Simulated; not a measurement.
## CuCl2: band structure with r2SCAN

CuCl2:

```
Cu Cl
1.0
     4.52065    0.00000    0.00000
     0.00000    4.52065    0.00000
     0.00000    0.00000    4.31771
Cu Cl
1 2
Cartesian
  0.0000 0.0000 0.0000
  0.0000 2.2603 0.0000
  2.2603 0.0000 0.0000
```

Measurements of this composition are mostly on another form, of space group No. 12.

```json
{
 "Program": "unnamed code",
 "Task": "band structure",
 "Functional": "r2SCAN",
 "Potentials or basis": "all-electron LAPW, scalar-relativistic",
 "Cutoff": "284 eV (chosen from the basis error)",
 "Basis error allowed": "0.002 eV/atom",
 "k mesh": "6 × 6 × 6",
 "Occupations": "fermi-dirac, width 0.05 eV",
 "Spin": "no spin polarisation"
}
```

* Pressure: -0.8 GPa
* Band gap along the path: none (metal or under the smearing width)

Stress tensor (GPa, compression positive):
```
-1.15  0.00  0.00
 0.00 -1.15  0.00
 0.00  0.00 -0.20
```

Levels at the corners of the path, in eV from the Fermi level:
```tsv
point	band 23	band 24	band 25	band 26	band 27	band 28
Γ	-1.00	-0.82	-0.82	3.12	6.64	9.96
X	-0.77	-0.70	-0.51	6.27	8.03	8.81
M	-0.49	0.11	1.83	7.15	8.06	8.47
Γ	-1.00	-0.82	-0.82	3.12	6.64	9.96
Z	-1.33	-0.79	-0.79	3.98	7.10	9.53
R	-0.74	-0.67	-0.62	5.90	7.77	8.91
A	-0.71	0.13	1.84	4.50	7.96	9.40
Z	-1.33	-0.79	-0.79	3.98	7.10	9.53
```

Wall time 17 s on 2 threads of Intel(R) Xeon(R) Platinum 8488C (Sapphire Rapids), with other jobs on the host, peak memory 0.55 GiB.

Caveat: an odd number of electrons without spin polarisation forces a metal; a magnetic or distorted state may lie lower; the run has no spin polarisation; semilocal functionals often make such compounds metallic where correlation or magnetic order opens a gap, which also shifts bond lengths.
